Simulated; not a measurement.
**How fast does H move in GaP?**

Theory: DFT PBE, scalar-relativistic, plane waves, PAW. Settings: 420 eV cutoff, 2×3×3 k-mesh, shifted by half a step, Gaussian smearing of 0.02 eV, no spin polarisation.

Host crystal, relaxed:

```
Ga P
1.0
     3.88110    0.00000    0.00000
    -1.94055    3.36113    0.00000
     0.00000    0.00000    6.39383
Ga P
2 2
Cartesian
  1.9405 1.1204 3.1966
  0.0000 2.2408 -0.0003
  1.9405 1.1204 5.5885
  0.0000 2.2408 2.3916
```

In a supercell of 12 host sites with charge -1, interstitial H hops to an equivalent place, moving 3.20 Å. Climbing-image nudged elastic band at fixed cell; the order of the saddle wasn't checked, and the small cell leaves errors of about a tenth of an eV. Zero-point motion and tunnelling, which matter for H, are left out.

```csv
image,path (Å),E − E(0) (eV)
0,0.00,0.000
1,0.66,0.131
2,1.31,0.638
3,1.97,1.014
4,2.60,0.662
5,3.23,0.251
6,3.85,0.000
```

Q: What are the barriers forward and back, and what attempt frequency does the shape suggest?

A: Forward 1.01 eV, back 1.01 eV, the ends being level. For a sinusoidal profile E_b sin²(πx/l), with the H atom alone moving, ν = (1/l)√(E_b/2m) = 2.2×10¹³ s⁻¹, within an order of magnitude of the customary 10¹³ s⁻¹; a true prefactor needs the vibrations at the minimum and at the saddle.

Q: With ν = 10¹³ s⁻¹, give the forward jump rate along this one path, the wait 1/k for that jump, the diffusivity D ≈ l²k and the distance √(Dt) covered in an hour at 300, 600 and 1000 K, taking the host as solid throughout.

A: k = ν exp(−E_b/k_BT):
| T (K) | k (1/s) | wait (s) | D (cm²/s) | √(Dt) in 1 h (nm) |
| --- | --- | --- | --- | --- |
| 300 | 9.2×10⁻⁵ | 1.1×10⁴ | 9.4×10⁻²⁰ | 0.18 |
| 600 | 3.0×10⁴ | 3.3×10⁻⁵ | 3.1×10⁻¹¹ | 3340 |
| 1000 | 7.7×10⁷ | 1.3×10⁻⁸ | 7.9×10⁻⁸ | 1.7×10⁵ |

D = l²k holds for six equivalent jumps in three dimensions (z l²k/6) and is a scale otherwise. Long-range transport needs a connected net of such jumps, and traps slow it. D is that of an interstitial already there. An error of 0.1 eV in the barrier changes k by a factor of 48 at 300 K and 3.2 at 1000 K.

Cost: 1 run of about 11 core-minutes, on Arm Neoverse V1 (shared hosts).